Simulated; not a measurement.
## Stress against strain in YPd3

```
CELL_PARAMETERS angstrom
4.06800 0.00000 0.00000
0.00000 4.06800 0.00000
0.00000 0.00000 4.06800
ATOMIC_POSITIONS crystal
Y 0.00000 0.00000 0.00000
Pd 0.00000 0.50000 0.50000
Pd 0.50000 0.00000 0.50000
Pd 0.50000 0.50000 0.00000
```

Atom numbers follow the list: Y1, Pd2, Pd3, Pd4.

Conventional cell: a = 4.068 Å, b = 4.068 Å, c = 4.068 Å, α = 90.00°, β = 90.00°, γ = 90.00°. Around Y (atom 1) lie 12 Pd at 2.88 Å. Pd (atom 2) has 4 Y at 2.88 Å and 8 Pd at 2.88 Å as nearest neighbours.

The cell comes from COD entry 1522384, which wasn't checked; take it as a given geometry.

Spin polarisation is left out, and whether a magnetic state lies lower isn't shown here.

All numbers below come from an electronic-structure code, DFT, LDA, all-electron LAPW, scalar-relativistic.

Numerical set-up: a Γ-centred 8×8×8 k mesh, Fermi–Dirac smearing of 0.05 eV, basis error target 1 meV/atom, no spin polarisation.

The strain is applied along the Cartesian axes of the cell as listed (the other components stay zero). Fractional coordinates are held (clamped ions).

σ is the change of stress from the unstrained cell, whose pressure is -5.75 GPa (positive in compression); in σ tension is positive, so slopes are stress–strain coefficients at that pressure. In a metal the k mesh adds noise.

Only quantities that a quadratic follows smoothly over the whole series are listed; rougher ones are left out.

```tsv
εzz	σzz (GPa)	σxx (GPa)
-0.0200	-4.07	-2.26
0.0000	0.00	0.00
0.0100	1.86	1.00
0.0200	3.61	1.93
```

**Question.** Fit the series and read off the stiffness at zero strain.

**Answer.** Least-squares fits y = p0 + p1 x + p2 x² to the rows give σzz (GPa): p1 = 192, p2 = -570; σxx (GPa): p1 = 105, p2 = -410. So C11 = 192 GPa and C12 = 105 GPa, which gives B = (C11 + 2 C12)/3 = 134 GPa.

**Question.** One run, at εzz = -0.0100, is withheld. Predict its row.

**Answer.** The fits give -1.98, -1.09; the run gave -1.97, -1.09.

Run times: 5 timed runs behind this (inputs of 4 atoms) took 92 s to 2.8 min of wall time each (median 2 min), on one thread of Arm Neoverse V1. Launch command: `dft run input.yaml --threads 1 --pin off --max-ram 4096MiB --backend cpu --events-out ev --progress --plain --runs-dir out`. The hosts were shared, so the times are rough. The program was a development build.
